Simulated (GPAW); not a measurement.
Crystal: Zn.

```
Zn
1.0
    -0.00488   -3.01739   -0.05415
    -3.11230   -0.00488    0.00884
     0.00884   -0.05415   -3.04092
Zn
2
Cartesian
  -1.5625 -1.5240 -1.5670
  -3.0951 -0.0732 -3.0082
```

The cell isn't the ideal one: all atoms moved at random, sigma 0.05 Å a component, cell strained at random, sigma 0.03.

* Program: GPAW 26.7.0
* Task: relaxation of the atoms
* Functional: PBEsol
* Dispersion: D4
* Potentials or basis: PAW data sets generated in the run's folder for this functional
* Cutoff: 600 eV
* Basis: pw
* k mesh: 8 × 7 × 8
* Occupations: fermi-dirac, width 0.05 eV
* Spin: no spin polarisation

At the start: volume 14.27 Å³/atom.

**Question.** Where does the relaxation end?

**Answer.** Over 3 steps the energy falls by 3.1 meV/atom; space group Fmmm (No. 69, to 0.05 Å).

Step by step:
| step | energy change (eV) | largest force (eV/Å) |
| --- | --- | --- |
| 1 | 0.0000 | 0.2123 |
| 2 | -0.0012 | 0.1899 |
| 3 | -0.0062 | 0.0082 |

Final structure:
```xyz
2
Lattice="-0.0049 -3.0174 -0.0541 -3.1123 -0.0049 0.0088 0.0088 -0.0541 -3.0409" Properties=species:S:1:pos:R:3 pbc="T T T"
Zn   -1.5544   -1.5395   -1.5443
Zn   -3.1033   -0.0577   -3.0309
```

Caveat: the real-space grid changes only in steps as the cell moves; pairwise dispersion overbinds metals, which lowers pressure and volume.

Run time: the PBEsol+D4 relaxation behind this (2 atoms in its input) took 3.3 min of wall time on one thread of Arm Neoverse V1. The host was shared with other jobs.
